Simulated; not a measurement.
**One structure type (Pm-3m), one member withheld**

Theory: DFT, r2SCAN, all-electron LAPW, scalar-relativistic.

All cells have space group Pm-3m and are held fixed (conventional cell and sites). Prototypes and MP cells are computed structures that needn't be known or stable phases of these compounds. Gaps are the smallest over the k mesh and a high-symmetry path; Bader charges come from PAW runs of the same cells. Semilocal functionals give too small gaps and can close them; gaps under 0.4 eV may also close off the mesh.

No spin–orbit coupling, which matters for the heavy atoms here.

Cu3Pt: a = 3.68 Å, b = 3.68 Å, c = 3.68 Å; Cu 3c (0.000 0.500 0.500), Pt 1a (0.000 0.000 0.000); 9×9×9 mesh, smearing 0.03 eV, MP-relaxed cell mp-12086
CaPb3: a = 4.92 Å, b = 4.92 Å, c = 4.92 Å; Ca 1a (0.000 0.000 0.000), Pb 3c (0.000 0.500 0.500); 8×8×8 mesh, smearing 0.08 eV, MP-relaxed cell mp-20549
LaPd3: a = 4.20 Å, b = 4.20 Å, c = 4.20 Å; La 1a (0.000 0.000 0.000), Pd 3c (0.500 0.000 0.500); 8×8×8 mesh, smearing 0.05 eV, MP-relaxed cell mp-674
ZnPt3: a = 3.90 Å, b = 3.90 Å, c = 3.90 Å; Zn 1a (0.000 0.000 0.000), Pt 3c (0.500 0.500 0.000); 9×9×9 mesh, smearing 0.03 eV, MP-relaxed cell mp-30856
InPt3: a = 4.02 Å, b = 4.02 Å, c = 4.02 Å; In 1a (0.000 0.000 0.000), Pt 3c (0.000 0.500 0.500); 10×10×10 mesh, smearing 0.08 eV, MP-relaxed cell mp-20516
TiPd3: a = 3.90 Å, b = 3.90 Å, c = 3.90 Å; Ti 1a (0.000 0.000 0.000), Pd 3c (0.000 0.500 0.500); 11×11×11 mesh, smearing 0.05 eV, MP-relaxed cell mp-636328

| compound | P (GPa) | gap (eV) | Bader charges (e) |
| --- | --- | --- | --- |
| Cu3Pt | 0.3 | none | Cu +0.23, Pt -0.69 |
| CaPb3 | 0.0 | none | Ca +1.34, Pb -0.45 |
| LaPd3 | -0.2 | none | La +1.47, Pd -0.49 |
| InPt3 | -0.6 | none | In +1.15, Pt -0.38 |
| TiPd3 | -0.7 | none | Ti +1.58, Pd -0.53 |

**Question.** Predict the row of ZnPt3 (its pressure aside) (no spin polarisation).

**Answer.** Gap (eV): none, Bader charges (e): Zn +0.82, Pt -0.27.

Timing: 12 timed runs behind this (inputs of 4 atoms) took 28 s to 2.8 min of wall time each (median 60 s), on one thread of Arm Neoverse V1 or Arm Neoverse V2 (where recorded). Launch command of the longest: `dft run input.yaml --threads 1 --pin off --max-ram 4096MiB --backend cpu --events-out ev --progress --plain --runs-dir out`. Some hosts were shared, so the times are rough. The program was a development build.
